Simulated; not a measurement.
A (001) slab of YAl₂Si₂ (P-3m1 (No. 164)), 10 planes, outer planes Al (top) and Al (bottom), with 10 atoms (Y2Al4Si4) in a surface cell of A = 15.312 Å², as cut from the bulk:

```xyz
10
Lattice="4.2049 0.0000 0.0000 -2.1024 3.6415 0.0000 0.0000 0.0000 26.2518" Properties=species:S:1:pos:R:3 pbc="T T T"
Al    0.0000    2.4277    7.5000
Si    2.1024    1.2138    8.1284
Y     0.0000    0.0000    9.8368
Si    0.0000    2.4277   11.5451
Al    2.1024    1.2138   12.1736
Al    0.0000    2.4277   14.0782
Si    2.1024    1.2138   14.7067
Y     0.0000    0.0000   16.4150
Si    0.0000    2.4277   18.1233
Al    2.1024    1.2138   18.7518
```

The calculation used DFT PBE, scalar-relativistic, plane waves, PAW. Settings: cutoff 420 eV, Γ-centred mesh 9×9×1 on the computed 10-atom cell, Gaussian smearing of 0.10 eV; no spin polarisation.

Against the same 10 atoms in the bulk, the slab as cut lies 1.753 eV higher and the relaxed slab 1.605 eV higher.

Problem. Work out the surface energy before and after relaxation.

Solution. The slab has two faces, so γ = (E_slab − N·E_bulk)/(2A), the mean of both. As cut: 1.753/(2 × 15.312) = 0.0572 eV/Å², and 1 eV/Å² = 16.02 J/m², so γ = 0.92 J/m². Relaxed: 1.605/(2 × 15.312) = 0.0524 eV/Å² = 0.84 J/m². Relaxation recovers 8 % of the cost of cutting.

Problem. What is the ideal work of this cut, per area?

Solution. Griffith's ideal work is 2γ: 1.83 J/m² if the new faces stay rigid, 1.68 J/m² if they relax. Other cuts parallel to this plane can cost less. One thickness was run, 10 planes, so γ can still shift with it.

Wall-clock times, where recorded: PBE single point (2 runs, 5 to 10 atoms), 5.1 to 14 s each on one thread (processor not recorded); PBE relaxation (10 atoms), 61 s on one thread (processor not recorded); PBE cell relaxation (5 atoms), 2.1 min on one thread of Intel Xeon at 2.5 GHz (Skylake/Cascade Lake). The times give a sense of scale, and aren't a controlled comparison. Some hosts were shared, and the program was a development build.
